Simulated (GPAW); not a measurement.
**Li2Se in GPAW: the effect of target pressure**

Li2Se:

```
Se Li
1.0
     0.00000    3.00250    3.00250
     3.00250    0.00000    3.00250
     3.00250    3.00250    0.00000
Se Li
1 2
Direct
  0.00000 0.00000 0.00000
  0.75000 0.75000 0.75000
  0.25000 0.25000 0.25000
```

Alike in all runs:

| Quantity | Value |
| --- | --- |
| Program | GPAW 26.7.0 |
| Task | relaxation of cell and atoms |
| Functional | PBEsol |
| Potentials or basis | PAW data sets generated in the run's folder for this functional |
| Cutoff | 800 eV |
| Basis | pw |
| k mesh | 8 × 8 × 8 |
| Occupations | fermi-dirac, width 0.05 eV |
| Spin | no spin polarisation |

Each run relaxes the cell or the atoms first.

```tsv
target pressure	target pressure	relaxed volume (Å³/atom)	gap on the mesh (eV)
0 GPa	-	?	?
2 GPa	2 GPa	16.71	2.76
5 GPa	5 GPa	15.72	2.69
10 GPa	10 GPa	14.52	2.58
20 GPa	20 GPa	12.91	2.37
30 GPa	30 GPa	11.85	2.19
```

Question: What does the run with target pressure 0 GPa give?

Answer: Relaxed volume 17.58 Å³/atom; gap on the mesh 2.81 eV.

Worked out: In Murnaghan's law V^(-B') rises as a straight line in P. The other rows fit best with B' = 3.2, V0 = 17.54 Å³/atom and B0 = 38 GPa, which gives 17.54 Å³/atom at 0 GPa, against the run's 17.58. A parabola through the other rows of the gap on the mesh, of slope -0.0243 eV per GPa there, extrapolates to 2.81 eV, against the run's 2.81.

Caveats: the real-space grid changes only in steps as the cell moves; the volume moved by over 15 % at a fixed basis, so the end points are rough (some runs).

A k mesh can miss the band edges.

Run times: 6 timed runs behind this (PBEsol cell relaxation; inputs of 3 atoms) needed 54 to 90 s of wall time each (median 72 s), on one thread of Arm Neoverse V1. The hosts were shared, so the times are rough.
